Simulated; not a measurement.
## KF: changes ranked by their effect on the pressure

```xyz
2
Lattice="0.0000 2.6735 2.6735 2.6735 0.0000 2.6735 2.6735 2.6735 0.0000" Properties=species:S:1:pos:R:3 pbc="T T T"
K     0.0000    0.0000    0.0000
F     2.6735    2.6735    2.6735
```

Atoms are numbered in the order listed.

The cell is COD entry 9008652, as deposited and not checked against the literature; nothing was relaxed.

The calculation used an electronic-structure code, DFT, PBE, all-electron LAPW, scalar-relativistic.

Numerical set-up: a Γ-centred 9×9×9 k mesh, Fermi–Dirac smearing of 0.01 eV, basis error target 1 meV/atom, no spin polarisation.

In this reference run the pressure is 1.3 GPa (positive in compression). Each change below is made alone, on the same k mesh, with fractional coordinates held unless an atom is moved; x, y and z are the Cartesian axes.

(1) One change shifts the pressure by +0.1 GPa. Which?
A. volume scaled by 1.03
B. functional lda
C. no relativity
D. functional r2scan
E. volume scaled by 0.97

Results:

(1) C. The others give: functional r2scan, -1.9 GPa; volume scaled by 1.03, -1.0 GPa; volume scaled by 0.97, +1.1 GPa; functional lda, -4.9 GPa.

Time and hardware: 6 timed runs behind this (inputs of 2 atoms) took 5.1 to 9.8 s of wall time each (median 5.1 s), on one thread of Arm Neoverse V1 or Arm Neoverse V2. The hosts were shared, so the times are rough. The program was a development build.
